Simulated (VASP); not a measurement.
As2O3 (Arsenolite): relaxation of cell and atoms with PBEsol

Crystal: As2O3 (Arsenolite).

```xyz
20
Lattice="0.0000 5.5367 5.5367 5.5367 0.0000 5.5367 5.5367 5.5367 0.0000" Properties=species:S:1:pos:R:3 pbc="T T T"
As    4.3985    4.3985    4.3985
As    9.4433    7.1668    7.1668
As    6.6750    6.6750    4.3985
As    7.1668    9.4433    7.1668
As    4.3985    6.6750    6.6750
As    9.4433    9.4433    9.4433
As    6.6750    4.3985    6.6750
As    7.1668    7.1668    9.4433
O     6.3938    8.3051    8.3051
O     5.5367    3.6254    5.5367
O    10.2163    8.3051    8.3051
O     5.5367    7.4480    5.5367
O     8.3051    6.3938    8.3051
O     5.5367    5.5367    3.6254
O     8.3051   10.2163    8.3051
O     5.5367    5.5367    7.4480
O     7.4480    5.5367    5.5367
O     8.3051    8.3051    6.3938
O     3.6254    5.5367    5.5367
O     8.3051    8.3051   10.2163
```

```yaml
Program: VASP 6.6.1
Task: relaxation of cell and atoms
Functional: PBEsol
Potentials_or_basis: VASP PAW PBE potentials, release 64 (As, O)
Cutoff: 600 eV
k_mesh: 4 × 4 × 4
Occupations: gaussian, width 0.03 eV
Spin: no spin polarisation
Further_INCAR_settings: ALGO = Normal; EDIFF = 1e-06; IBRION = 2; EDIFFG = -0.01; NSW = 90; ISIF = 3
```

```
Relaxed volume                         : 16.34 Å³/atom
Relaxed cell                           : a = 7.732 Å, b = 7.732 Å, c = 7.732 Å, α = 60.00°, β = 60.00°, γ = 60.00°
Space group after relaxing (to 0.05 Å) : Fd-3m (No. 227)
Energy gained by relaxing              : 18.6 meV/atom
Ionic steps                            : 10
Pressure after relaxing                : 0.0 GPa
Largest force after relaxing           : 0.005 eV/Å
Band gap on the k mesh                 : 4.06 eV, indirect (least direct gap 4.10 eV)
```

Forces on the atoms (eV/Å):
```
As  -0.001 -0.001 -0.001
As   0.001 -0.001 -0.001
As   0.001  0.001 -0.001
As  -0.001  0.001 -0.001
As  -0.001  0.001  0.001
As   0.001  0.001  0.001
As   0.001 -0.001  0.001
As  -0.001 -0.001  0.001
O    0.005  0.000  0.000
O    0.000  0.005  0.000
O   -0.005  0.000  0.000
O    0.000 -0.005  0.000
O    0.000  0.005  0.000
O    0.000  0.000  0.005
O    0.000 -0.005  0.000
O    0.000  0.000 -0.005
O   -0.005  0.000  0.000
O    0.000  0.000  0.005
O    0.005  0.000  0.000
O    0.000  0.000 -0.005
```

The path:
| step | energy change (eV) | largest force (eV/Å) | pressure (GPa) | volume (Å³) |
| --- | --- | --- | --- | --- |
| 1 | 0.0000 | 0.9939 | 5.24 | 339.46 |
| 2 | 0.6443 | 2.4332 | -8.52 | 367.48 |
| 3 | -0.2790 | 0.3735 | -0.36 | 348.84 |
| 4 | -0.2792 | 0.3509 | -0.25 | 348.61 |
| 5 | -0.3315 | 0.0584 | -0.22 | 349.21 |
| 6 | -0.3315 | 0.0656 | -0.22 | 349.22 |
| 7 | -0.3348 | 0.0608 | -0.22 | 348.18 |
| 8 | -0.3441 | 0.0462 | -0.24 | 345.08 |
| 9 | -0.3590 | 0.0235 | -0.20 | 338.94 |
| 10 | -0.3720 | 0.0049 | -0.02 | 326.88 |

Final structure:
```cif
data_structure
_symmetry_space_group_name_H-M 'P 1'
_symmetry_Int_Tables_number 1
_cell_length_a 7.7321
_cell_length_b 7.7321
_cell_length_c 7.7321
_cell_angle_alpha 60.000
_cell_angle_beta 60.000
_cell_angle_gamma 60.000
_cell_volume 326.88
loop_
_atom_site_label
_atom_site_type_symbol
_atom_site_fract_x
_atom_site_fract_y
_atom_site_fract_z
_atom_site_occupancy
As1 As 0.39424 0.39424 0.39424 1
As2 As 0.43272 0.85576 0.85576 1
As3 As 0.39424 0.39424 0.81728 1
As4 As 0.85576 0.43272 0.85576 1
As5 As 0.81728 0.39424 0.39424 1
As6 As 0.85576 0.85576 0.85576 1
As7 As 0.39424 0.81728 0.39424 1
As8 As 0.85576 0.85576 0.43272 1
O1 O 0.92934 0.57066 0.57066 1
O2 O 0.32066 0.67934 0.32066 1
O3 O 0.57066 0.92934 0.92934 1
O4 O 0.67934 0.32066 0.67934 1
O5 O 0.57066 0.92934 0.57066 1
O6 O 0.32066 0.32066 0.67934 1
O7 O 0.92934 0.57066 0.92934 1
O8 O 0.67934 0.67934 0.32066 1
O9 O 0.32066 0.67934 0.67934 1
O10 O 0.57066 0.57066 0.92934 1
O11 O 0.67934 0.32066 0.32066 1
O12 O 0.92934 0.92934 0.57066 1
```

Levels at points of the mesh, in eV from the valence-band top:
| k point | band 54 | band 55 | band 56 | band 57 | band 58 | band 59 |
| --- | --- | --- | --- | --- | --- | --- |
| (0.00, 0.00, 0.00) | -0.14 | -0.14 | -0.14 | 4.07 | 4.07 | 4.20 |
| (0.50, 0.00, 0.00) | -0.18 | -0.06 | -0.06 | 4.30 | 4.30 | 4.42 |
| (0.50, 0.50, 0.00) | -0.30 | 0.00 | 0.00 | 4.38 | 4.38 | 4.97 |

Run time: 6.7 min on 4 MPI ranks on Intel(R) Xeon(R) 6975P-C (Granite Rapids), on a shared host, peak memory 0.71 GiB a rank.

Caveat: the PAW data sets were made with another functional, which shifts forces and pressure a little. A k mesh can miss the band edges.
